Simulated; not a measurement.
**BaClF: input, output and frames of a trajectory**

The calculation used DFT PBE, scalar-relativistic, plane waves, PAW. The runs took a 420 eV cutoff, a shifted (0.5, 0.5, 0.5 steps) 2×2×2 mesh and Fermi–Dirac smearing (0.039 eV). The mesh is coarse. No spin polarisation.

18 atoms, starting at 1.01 times the perfect crystal's volume (space group P4/nmm, the cell as given, not relaxed at this level); constant energy, velocities drawn at 450 K, fixed cell; 30 steps of 4 fs. The run is short and not equilibrated. The time step is on the long side.

The run converged.

Command:
```bash
dft run input.yaml --threads 4 --pin off --max-ram 5120MiB --backend cpu --events-out ev --progress --plain --runs-dir out
```

Input:
```yaml
crystal:
  lattice:
    - [-4.4304705397, 4.4304705397, 0.0]
    - [0.0, 0.0, -7.2720799111]
    - [-4.4304705397, -8.8609410793, 0.0]
  atoms:
    - { symbol: Ba, position: [0.0, 0.79555, 0.5] }
    - { symbol: Ba, position: [0.3333333333, 0.79555, 0.1666666667] }
    - { symbol: Ba, position: [0.6666666667, 0.79555, 0.8333333333] }
    - { symbol: Ba, position: [0.5, 0.20445, 0.5] }
    - { symbol: Ba, position: [0.8333333333, 0.20445, 0.1666666667] }
    - { symbol: Ba, position: [0.1666666667, 0.20445, 0.8333333333] }
    - { symbol: Cl, position: [0.0, 0.3509, 0.5] }
    - { symbol: Cl, position: [0.3333333333, 0.3509, 0.1666666667] }
    - { symbol: Cl, position: [0.6666666667, 0.3509, 0.8333333333] }
    - { symbol: Cl, position: [0.5, 0.6491, 0.5] }
    - { symbol: Cl, position: [0.8333333333, 0.6491, 0.1666666667] }
    - { symbol: Cl, position: [0.1666666667, 0.6491, 0.8333333333] }
    - { symbol: F, position: [0.3333333333, 0.0, 0.6666666667] }
    - { symbol: F, position: [0.6666666667, 0.0, 0.3333333333] }
    - { symbol: F, position: [0.0, 0.0, 0.0] }
    - { symbol: F, position: [0.1666666667, 0.0, 0.3333333333] }
    - { symbol: F, position: [0.5, 0.0, 0.0] }
    - { symbol: F, position: [0.8333333333, 0.0, 0.6666666667] }
basis:
  ecutwfc: 420
kpoints:
  mp_grid: { grid: [2, 2, 2], shift: [0.5, 0.5, 0.5] }
hamiltonian:
  xc: pbe
scf:
  occupations: { method: fermi_dirac, width: 0.0388 }
  lower_state_search: "off"
  convergence: { dr2_threshold: 1.0e-07 }
output:
  forces: true
  stress: true
md:
  timestep: 4.0
  n_steps: 30
  ensemble: nve
  temperature: 450.0
  initial_velocities: maxwell_boltzmann
  seed: 4492
```

Output (its end):
```
...
SCF converged after 6 iterations
Free energy (F): -47066.485601 eV
Harris-Foulkes:  -47066.485601 eV  (|F-HF|=2.53e-8)
Internal energy: -47066.485601 eV  (E = F + TS)
E sigma→0 (E₀):  -47066.485601 eV
Fermi energy:    7.285496 eV
--- Per-component energies (eV) ---
  E_band       = -510.464959
  E_kinetic    = 3225.705901
  E_local      = -7378.271349  (includes V_loc(G=0)·N_el)
  E_nonlocal   = 951.382830
  E_hartree    = 2728.279965
  E_xc         = -2141.969077
  E_vxc        = -2174.623757  (∫ρ·V_xc dr)
  E_paw        = -36512.863515  (= ΣΔE_a)
  E_vpaw       = -591.238338  (= ΣTr[D̂ρ^β])
  E_aug_tail   = 0.012909  (compensation charges beyond the density's cutoff)
  E_ewald      = -7938.763264
  E_smearing   = -0.000000  (= −TS)
  E_closure    = 0.000000  (closes the sum)
  Σ components = -47066.485601   (vs F -47066.485601, Δ=0.00e0)
--- Forces (eV/Å), atoms counted from 1 ---
  atom   1  Ba     0.39694103    -0.02011666    -0.19467971
  atom   2  Ba    -0.00302929    -0.17460165    -0.17205012
  atom   3  Ba    -0.14674949    -0.05466516    -0.02906512
  atom   4  Ba    -0.05381260     0.56269054     0.09518816
  atom   5  Ba    -0.32296944    -0.06315932    -0.05239540
  atom   6  Ba     0.31724126     0.19305089     0.23107576
  atom   7  Cl     0.06023712    -0.19491998    -0.24923849
  atom   8  Cl    -0.08055117    -0.05789035    -0.11489319
  atom   9  Cl    -0.15222470     0.12510120     0.26006039
  atom  10  Cl     0.09957614    -0.33556572    -0.13006742
  atom  11  Cl     0.01519235    -0.08738103     0.11897739
  atom  12  Cl    -0.28857883     0.18799805     0.10316622
  atom  13  F     -0.18683852    -0.04473627     0.10244128
  atom  14  F      0.22342731     0.04593849     0.31423512
  atom  15  F      0.23630428    -0.05710778    -0.57413665
  atom  16  F     -0.16362049    -0.04287132     0.32122558
  atom  17  F      0.30830226     0.24005724    -0.10390109
  atom  18  F     -0.25885460    -0.22176080     0.07411543
  max |Σ_I F_I| component: 6.04e-5 eV/Å
--- Stress (GPa, compression-positive) ---
        0.655072      -0.082286       0.113952
       -0.082286       0.554691      -0.316440
        0.113952      -0.316440       0.597181
  P = ⅓ Tr σ = 0.6023 GPa (6.023 kbar)
--- MD trajectory: 30 steps, t = 0.0 → 120.0 fs ---
  final state: T = 267.2 K   F+E_penalty+E_count = -47066.48560090 eV   E_kin = 0.587128 eV
  conserved energy: peak-to-peak 3.716e-3 eV (2.064e-4 eV/atom) over 120.0 fs
```

Frames along the run (Å, eV/Å; dE is the potential energy from the first frame):

```xyz
18
Lattice="-4.430 4.430 0.000 0.000 0.000 -7.272 -4.430 -8.861 0.000" Properties=species:S:1:pos:R:3:forces:R:3 pbc="T T T" time_fs=0.00 dE_eV=0.0000 T_K=450
Ba   -2.215   -4.430   -5.785    0.000    0.000   -0.003
Ba   -2.215    0.000   -5.785    0.000    0.000   -0.003
Ba   -6.646   -4.430   -5.785    0.000    0.000   -0.003
Ba   -4.430   -2.215   -1.487    0.000    0.000    0.003
Ba   -4.430    2.215   -1.487    0.000    0.000    0.003
Ba   -4.430   -6.646   -1.487    0.000    0.000    0.003
Cl   -2.215   -4.430   -2.552    0.000    0.000   -0.044
Cl   -2.215    0.000   -2.552    0.000    0.000   -0.044
Cl   -6.646   -4.430   -2.552    0.000    0.000   -0.044
Cl   -4.430   -2.215   -4.720    0.000    0.000    0.044
Cl   -4.430    2.215   -4.720    0.000    0.000    0.044
Cl   -4.430   -6.646   -4.720    0.000    0.000    0.044
F    -4.430   -4.430    0.000    0.000    0.000    0.000
F    -4.430    0.000    0.000    0.000    0.000    0.000
F     0.000    0.000    0.000    0.000    0.000    0.000
F    -2.215   -2.215    0.000    0.000    0.000    0.000
F    -2.215    2.215    0.000    0.000    0.000    0.000
F    -6.646   -2.215    0.000    0.000    0.000    0.000
18
Lattice="-4.430 4.430 0.000 0.000 0.000 -7.272 -4.430 -8.861 0.000" Properties=species:S:1:pos:R:3:forces:R:3 pbc="T T T" time_fs=12.00 dE_eV=0.1395 T_K=387
Ba   -2.234   -4.417   -5.780    0.208    0.016   -0.066
Ba   -2.227    0.010   -5.758    0.052   -0.076   -0.173
Ba   -6.634   -4.431   -5.790   -0.068   -0.040   -0.112
Ba   -4.430   -2.247   -1.506    0.100    0.264    0.110
Ba   -4.417    2.240   -1.469   -0.104   -0.337   -0.320
Ba   -4.457   -6.665   -1.490    0.161    0.010   -0.111
Cl   -2.207   -4.409   -2.560   -0.063   -0.032   -0.024
Cl   -2.176    0.043   -2.588   -0.088   -0.105   -0.046
Cl   -6.624   -4.466   -2.548    0.053    0.080   -0.154
Cl   -4.437   -2.116   -4.680   -0.051   -0.204   -0.102
Cl   -4.480    2.162   -4.745    0.151    0.180    0.044
Cl   -4.394   -6.679   -4.661   -0.032    0.031   -0.211
F    -4.383   -4.447   -0.001   -0.246    0.076    0.104
F    -4.346    0.055   -0.038   -0.223   -0.267    0.086
F    -0.010   -0.070   -0.136    0.112    0.361    0.563
F    -2.206   -2.221    0.022   -0.137    0.018   -0.030
F    -2.190    2.191   -0.050    0.038    0.158    0.317
F    -6.673   -2.203   -0.025    0.135   -0.133    0.125
18
Lattice="-4.430 4.430 0.000 0.000 0.000 -7.272 -4.430 -8.861 0.000" Properties=species:S:1:pos:R:3:forces:R:3 pbc="T T T" time_fs=20.00 dE_eV=0.3414 T_K=296
Ba   -2.245   -4.408   -5.776    0.294   -0.001   -0.079
Ba   -2.234    0.016   -5.741    0.073   -0.115   -0.265
Ba   -6.626   -4.432   -5.794   -0.084   -0.043   -0.139
Ba   -4.428   -2.266   -1.519    0.139    0.392    0.177
Ba   -4.409    2.255   -1.459   -0.168   -0.653   -0.570
Ba   -4.474   -6.678   -1.492    0.297    0.045   -0.163
Cl   -2.203   -4.395   -2.566   -0.100   -0.045   -0.001
Cl   -2.151    0.070   -2.614   -0.140   -0.163   -0.025
Cl   -6.609   -4.489   -2.549    0.074    0.126   -0.208
Cl   -4.442   -2.054   -4.655   -0.070   -0.319   -0.182
Cl   -4.510    2.130   -4.761    0.239    0.288    0.057
Cl   -4.370   -6.701   -4.625   -0.040    0.054   -0.360
F    -4.361   -4.455    0.002   -0.377    0.110    0.133
F    -4.297    0.082   -0.060   -0.318   -0.395    0.121
F    -0.012   -0.104   -0.207    0.153    0.656    0.897
F    -2.205   -2.224    0.036   -0.192    0.034   -0.057
F    -2.173    2.180   -0.072    0.021    0.228    0.480
F    -6.686   -2.199   -0.038    0.199   -0.197    0.181
18
Lattice="-4.430 4.430 0.000 0.000 0.000 -7.272 -4.430 -8.861 0.000" Properties=species:S:1:pos:R:3:forces:R:3 pbc="T T T" time_fs=32.00 dE_eV=0.5968 T_K=180
Ba   -2.260   -4.395   -5.772    0.342   -0.077   -0.090
Ba   -2.245    0.024   -5.718    0.110   -0.147   -0.389
Ba   -6.615   -4.433   -5.802   -0.102   -0.013   -0.133
Ba   -4.426   -2.293   -1.536    0.141    0.511    0.277
Ba   -4.398    2.271   -1.449   -0.229   -0.958   -0.745
Ba   -4.496   -6.697   -1.497    0.519    0.146   -0.171
Cl   -2.200   -4.375   -2.574   -0.135   -0.051    0.048
Cl   -2.119    0.105   -2.652   -0.202   -0.231    0.077
Cl   -6.584   -4.518   -2.556    0.061    0.165   -0.239
Cl   -4.452   -1.971   -4.623   -0.075   -0.453   -0.258
Cl   -4.547    2.091   -4.783    0.337    0.410    0.097
Cl   -4.336   -6.731   -4.583   -0.041    0.093   -0.516
F    -4.350   -4.461    0.014   -0.465    0.122    0.122
F    -4.245    0.098   -0.086   -0.398   -0.452    0.116
F    -0.006   -0.112   -0.256    0.166    0.828    1.135
F    -2.216   -2.226    0.053   -0.189    0.059   -0.116
F    -2.145    2.178   -0.075   -0.082    0.267    0.584
F    -6.694   -2.206   -0.045    0.241   -0.218    0.200
18
Lattice="-4.430 4.430 0.000 0.000 0.000 -7.272 -4.430 -8.861 0.000" Properties=species:S:1:pos:R:3:forces:R:3 pbc="T T T" time_fs=44.00 dE_eV=0.6424 T_K=159
Ba   -2.271   -4.382   -5.768    0.304   -0.193   -0.121
Ba   -2.254    0.031   -5.698    0.168   -0.148   -0.516
Ba   -6.605   -4.435   -5.810   -0.147    0.048   -0.073
Ba   -4.421   -2.314   -1.550    0.078    0.562    0.372
Ba   -4.390    2.278   -1.446   -0.242   -0.793   -0.526
Ba   -4.514   -6.715   -1.504    0.699    0.284   -0.083
Cl   -2.203   -4.358   -2.581   -0.137   -0.045    0.103
Cl   -2.095    0.130   -2.687   -0.237   -0.275    0.264
Cl   -6.556   -4.541   -2.573   -0.011    0.158   -0.202
Cl   -4.464   -1.906   -4.602   -0.053   -0.533   -0.281
Cl   -4.571    2.069   -4.801    0.375    0.471    0.152
Cl   -4.304   -6.758   -4.562   -0.041    0.140   -0.560
F    -4.373   -4.458    0.036   -0.371    0.094    0.061
F    -4.221    0.082   -0.104   -0.421   -0.336    0.049
F     0.012   -0.064   -0.225    0.127    0.411    0.936
F    -2.239   -2.224    0.061   -0.089    0.069   -0.181
F    -2.124    2.195   -0.036   -0.217    0.214    0.471
F    -6.684   -2.228   -0.038    0.215   -0.129    0.136
18
Lattice="-4.430 4.430 0.000 0.000 0.000 -7.272 -4.430 -8.861 0.000" Properties=species:S:1:pos:R:3:forces:R:3 pbc="T T T" time_fs=56.00 dE_eV=0.6037 T_K=176
Ba   -2.279   -4.372   -5.766    0.226   -0.301   -0.173
Ba   -2.262    0.037   -5.684    0.215   -0.131   -0.629
Ba   -6.597   -4.436   -5.819   -0.221    0.140    0.101
Ba   -4.416   -2.329   -1.560   -0.029    0.578    0.444
Ba   -4.384    2.277   -1.448   -0.229   -0.480   -0.168
Ba   -4.524   -6.729   -1.512    0.778    0.399    0.082
Cl   -2.210   -4.342   -2.584   -0.114   -0.045    0.142
Cl   -2.080    0.145   -2.712   -0.239   -0.291    0.471
Cl   -6.530   -4.558   -2.598   -0.113    0.116   -0.099
Cl   -4.479   -1.862   -4.591   -0.011   -0.561   -0.261
Cl   -4.580    2.064   -4.812    0.347    0.458    0.199
Cl   -4.273   -6.779   -4.562   -0.056    0.196   -0.475
F    -4.422   -4.448    0.061   -0.096    0.035   -0.050
F    -4.228    0.041   -0.118   -0.390   -0.117   -0.020
F     0.038    0.013   -0.127    0.014   -0.149    0.487
F    -2.269   -2.217    0.057    0.061    0.056   -0.209
F    -2.118    2.227    0.036   -0.278    0.048    0.153
F    -6.659   -2.259   -0.022    0.136    0.049    0.004
18
Lattice="-4.430 4.430 0.000 0.000 0.000 -7.272 -4.430 -8.861 0.000" Properties=species:S:1:pos:R:3:forces:R:3 pbc="T T T" time_fs=64.00 dE_eV=0.6162 T_K=170
Ba   -2.283   -4.367   -5.766    0.181   -0.348   -0.208
Ba   -2.266    0.039   -5.678    0.225   -0.120   -0.671
Ba   -6.593   -4.436   -5.825   -0.266    0.220    0.301
Ba   -4.413   -2.336   -1.565   -0.108    0.581    0.467
Ba   -4.381    2.273   -1.451   -0.224   -0.352    0.015
Ba   -4.527   -6.737   -1.517    0.786    0.430    0.209
Cl   -2.218   -4.333   -2.583   -0.092   -0.057    0.147
Cl   -2.075    0.149   -2.719   -0.224   -0.284    0.573
Cl   -6.514   -4.566   -2.617   -0.175    0.079   -0.006
Cl   -4.489   -1.845   -4.590    0.023   -0.555   -0.235
Cl   -4.579    2.072   -4.816    0.296    0.410    0.222
Cl   -4.253   -6.789   -4.573   -0.080    0.239   -0.358
F    -4.459   -4.439    0.076    0.148   -0.015   -0.151
F    -4.248    0.009   -0.128   -0.339    0.041   -0.034
F     0.057    0.061   -0.040   -0.110   -0.367    0.143
F    -2.287   -2.210    0.045    0.163    0.039   -0.191
F    -2.126    2.251    0.092   -0.265   -0.124   -0.122
F    -6.636   -2.278   -0.010    0.062    0.182   -0.101
18
Lattice="-4.430 4.430 0.000 0.000 0.000 -7.272 -4.430 -8.861 0.000" Properties=species:S:1:pos:R:3:forces:R:3 pbc="T T T" time_fs=76.00 dE_eV=0.6983 T_K=133
Ba   -2.287   -4.361   -5.766    0.157   -0.364   -0.246
Ba   -2.270    0.043   -5.674    0.204   -0.118   -0.654
Ba   -6.589   -4.433   -5.830   -0.274    0.341    0.635
Ba   -4.409   -2.341   -1.568   -0.212    0.581    0.448
Ba   -4.379    2.265   -1.455   -0.238   -0.283    0.167
Ba   -4.524   -6.745   -1.522    0.765    0.421    0.367
Cl   -2.233   -4.321   -2.577   -0.053   -0.092    0.113
Cl   -2.075    0.145   -2.710   -0.186   -0.249    0.618
Cl   -6.496   -4.577   -2.644   -0.239    0.027    0.138
Cl   -4.504   -1.837   -4.595    0.074   -0.519   -0.194
Cl   -4.568    2.095   -4.814    0.192    0.294    0.243
Cl   -4.227   -6.796   -4.599   -0.134    0.305   -0.137
F    -4.505   -4.429    0.089    0.474   -0.096   -0.296
F    -4.299   -0.036   -0.145   -0.225    0.243    0.004
F     0.077    0.111    0.096   -0.323   -0.447   -0.362
F    -2.303   -2.197    0.017    0.283    0.016   -0.113
F    -2.152    2.277    0.165   -0.195   -0.385   -0.501
F    -6.599   -2.295    0.000   -0.071    0.323   -0.230
18
Lattice="-4.430 4.430 0.000 0.000 0.000 -7.272 -4.430 -8.861 0.000" Properties=species:S:1:pos:R:3:forces:R:3 pbc="T T T" time_fs=88.00 dE_eV=0.7333 T_K=118
Ba   -2.290   -4.360   -5.770    0.194   -0.317   -0.263
Ba   -2.272    0.045   -5.678    0.149   -0.139   -0.541
Ba   -6.587   -4.428   -5.830   -0.180    0.367    0.751
Ba   -4.407   -2.341   -1.566   -0.260    0.586    0.368
Ba   -4.379    2.254   -1.457   -0.274   -0.275    0.206
Ba   -4.513   -6.748   -1.523    0.714    0.392    0.434
Cl   -2.249   -4.312   -2.566   -0.016   -0.140    0.031
Cl   -2.083    0.132   -2.678   -0.141   -0.195    0.520
Cl   -6.488   -4.586   -2.667   -0.262    0.002    0.249
Cl   -4.515   -1.849   -4.608    0.112   -0.470   -0.162
Cl   -4.549    2.130   -4.803    0.094    0.158    0.251
Cl   -4.206   -6.792   -4.631   -0.192    0.354    0.057
F    -4.516   -4.425    0.081    0.556   -0.165   -0.327
F    -4.365   -0.064   -0.161   -0.090    0.356    0.092
F     0.074    0.129    0.207   -0.424   -0.383   -0.729
F    -2.299   -2.183   -0.020    0.319    0.008    0.005
F    -2.193    2.277    0.203   -0.093   -0.444   -0.683
F    -6.567   -2.290   -0.005   -0.206    0.306   -0.258
18
Lattice="-4.430 4.430 0.000 0.000 0.000 -7.272 -4.430 -8.861 0.000" Properties=species:S:1:pos:R:3:forces:R:3 pbc="T T T" time_fs=100.00 dE_eV=0.6271 T_K=166
Ba   -2.291   -4.361   -5.776    0.277   -0.219   -0.260
Ba   -2.273    0.045   -5.686    0.076   -0.174   -0.378
Ba   -6.588   -4.419   -5.822   -0.090    0.243    0.521
Ba   -4.408   -2.335   -1.561   -0.224    0.597    0.256
Ba   -4.382    2.240   -1.457   -0.311   -0.248    0.169
Ba   -4.496   -6.748   -1.521    0.615    0.348    0.413
Cl   -2.266   -4.309   -2.554    0.015   -0.184   -0.081
Cl   -2.096    0.111   -2.625   -0.100   -0.134    0.316
Cl   -6.489   -4.596   -2.680   -0.245    0.018    0.300
Cl   -4.523   -1.880   -4.628    0.124   -0.425   -0.146
Cl   -4.526    2.172   -4.782    0.032    0.036    0.237
Cl   -4.192   -6.773   -4.662   -0.240    0.351    0.154
F    -4.489   -4.432    0.050    0.340   -0.190   -0.201
F    -4.439   -0.066   -0.170    0.042    0.340    0.193
F     0.041    0.118    0.265   -0.278   -0.276   -0.850
F    -2.273   -2.168   -0.056    0.232    0.003    0.133
F    -2.240    2.246    0.193    0.041   -0.218   -0.605
F    -6.550   -2.263   -0.029   -0.306    0.131   -0.170
18
Lattice="-4.430 4.430 0.000 0.000 0.000 -7.272 -4.430 -8.861 0.000" Properties=species:S:1:pos:R:3:forces:R:3 pbc="T T T" time_fs=108.00 dE_eV=0.5194 T_K=214
Ba   -2.290   -4.364   -5.781    0.339   -0.137   -0.245
Ba   -2.273    0.045   -5.694    0.031   -0.189   -0.275
Ba   -6.588   -4.411   -5.813   -0.087    0.119    0.279
Ba   -4.410   -2.327   -1.556   -0.161    0.599    0.183
Ba   -4.385    2.229   -1.456   -0.326   -0.196    0.104
Ba   -4.480   -6.746   -1.516    0.516    0.299    0.362
Cl   -2.277   -4.311   -2.548    0.032   -0.200   -0.158
Cl   -2.106    0.094   -2.583   -0.082   -0.096    0.148
Cl   -6.496   -4.601   -2.682   -0.215    0.052    0.300
Cl   -4.525   -1.910   -4.644    0.118   -0.395   -0.140
Cl   -4.510    2.201   -4.763    0.015   -0.027    0.206
Cl   -4.188   -6.753   -4.679   -0.263    0.308    0.157
F    -4.456   -4.445    0.021    0.117   -0.163   -0.074
F    -4.487   -0.053   -0.169    0.121    0.255    0.253
F     0.007    0.100    0.270   -0.073   -0.192   -0.797
F    -2.245   -2.158   -0.075    0.101   -0.008    0.214
F    -2.270    2.215    0.161    0.146   -0.004   -0.442
F    -6.551   -2.239   -0.053   -0.328   -0.024   -0.075
18
Lattice="-4.430 4.430 0.000 0.000 0.000 -7.272 -4.430 -8.861 0.000" Properties=species:S:1:pos:R:3:forces:R:3 pbc="T T T" time_fs=120.00 dE_eV=0.4032 T_K=267
Ba   -2.286   -4.369   -5.792    0.397   -0.020   -0.195
Ba   -2.272    0.042   -5.708   -0.003   -0.175   -0.172
Ba   -6.590   -4.399   -5.798   -0.147   -0.055   -0.029
Ba   -4.414   -2.311   -1.547   -0.054    0.563    0.095
Ba   -4.394    2.212   -1.454   -0.323   -0.063   -0.052
Ba   -4.453   -6.740   -1.507    0.317    0.193    0.231
Cl   -2.293   -4.320   -2.544    0.060   -0.195   -0.249
Cl   -2.125    0.065   -2.515   -0.081   -0.058   -0.115
Cl   -6.513   -4.608   -2.676   -0.152    0.125    0.260
Cl   -4.524   -1.967   -4.673    0.100   -0.336   -0.130
Cl   -4.486    2.242   -4.727    0.015   -0.087    0.119
Cl   -4.191   -6.713   -4.699   -0.289    0.188    0.103
F    -4.402   -4.474   -0.027   -0.187   -0.045    0.102
F    -4.550   -0.021   -0.152    0.223    0.046    0.314
F    -0.046    0.062    0.230    0.236   -0.057   -0.574
F    -2.199   -2.144   -0.090   -0.164   -0.043    0.321
F    -2.306    2.170    0.088    0.308    0.240   -0.104
F    -6.572   -2.205   -0.091   -0.259   -0.222    0.074
```

Wall time of the runs with 18 atoms in the input: PBE single point, 3.2 s; PBE dynamics run, 65 s. They ran on 4 threads (processor not recorded). This isn't a like-for-like benchmark. The program was a development build.
